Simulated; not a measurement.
**RbLuS2 in 4 trial structures**

RbLuS2 was placed in 4 structures, taken from a database of computed structures, borrowed from other compounds or built from prototypes, and relaxed with PBEsol and then r2SCAN+rVV10, symmetry kept. Energies are static, from a final single point; gaps are the least over its mesh and special points. Computed values for non-magnetic cells; some structures come from databases, others from prototypes and may be hypothetical.

```
                       start   ends in  volume (Å³/atom)  energy, r2SCAN+rVV10 (meV/atom)  gap, r2SCAN+rVV10 (eV)    shaken (PBEsol)
database cell R-3m (4 atoms)      R-3m             25.69                                0                    2.58  returns (8 atoms)
       LiScO2 type (No. 141)  I4_1/amd             25.91                              313                    2.30      falls 133 meV
       CaCeN2 type (No. 123)    P4/mmm             25.19                              648                    0.52      falls 590 meV
       GaCuS2 type (No. 122)     I-42d             32.25                              253                    3.53       falls 14 meV
```
Energies count from the lowest cell; the last column tells what a randomly displaced small cell does when relaxed without symmetry, which tests only the distortions that fit it.

Of the symmetric cells the lowest is the one started from database cell R-3m (4 atoms), which ends in R-3m (No. 166), 253 meV an atom below the next (GaCuS2 type (No. 122)). Other structures, not tried here, could lie lower.

The falls are PBEsol's, in meV an atom on the shaken cell's own mesh; a cell that falls isn't a minimum, and its place in the table may change once it distorts.

The cells in order of energy (the first three):
- database cell R-3m (4 atoms): R-3m, 25.69 Å³ an atom. Around Rb lie 6 S at 3.28 Å; around Lu lie 6 S at 2.70 Å; around S lie 3 Lu at 2.70 Å and 3 Rb at 3.28 Å.
- GaCuS2 type (No. 122): I-42d, 32.25 Å³ an atom. Rb has 4 S at 3.29 Å; Lu has 4 S at 2.53 Å; S has 2 Lu at 2.53 Å and 2 Rb at 3.29 Å.
- LiScO2 type (No. 141): I4_1/amd, 25.91 Å³ an atom. Around Rb lie 6 S at 2.97–3.36 Å; around Lu lie 6 S at 2.60–2.97 Å; around S lie 3 Lu at 2.60–2.97 Å and 3 Rb at 2.97–3.36 Å.

The lowest symmetric cell:
```yaml
crystal:
  lattice:
    - [1.97595, 1.14081, 7.59838]
    - [-1.97595, 1.14081, 7.59838]
    - [0.00000, -2.28163, 7.59838]
  atoms:
    - { symbol: Rb, position: [0.00000, 0.00000, 0.00000] }
    - { symbol: Lu, position: [0.50000, 0.50000, 0.50000] }
    - { symbol: S, position: [0.23017, 0.23017, 0.23017] }
    - { symbol: S, position: [0.76983, 0.76983, 0.76983] }
```

The runs are scalar-relativistic, without spin-orbit coupling.

Wall-clock times with 4 to 8 atoms in the input: r2SCAN+rVV10 single point (4 runs), 7.8 to 42 s each; r2SCAN+rVV10 relaxation (4 runs), 17 s to 1.8 min each; PBEsol relaxation (8 runs), 4.6 s to 5.8 min each. They ran on 2 to 4 threads of various AMD EPYC and Arm Neoverse processors. Launch command of the longest: `dft run input.yaml --threads 2 --pin off --max-ram 2211MiB --backend cpu --events-out ev --progress --plain --runs-dir out`. The times give a sense of scale, and aren't a controlled comparison. The hosts were shared, so the times are rough. The program was a development build.
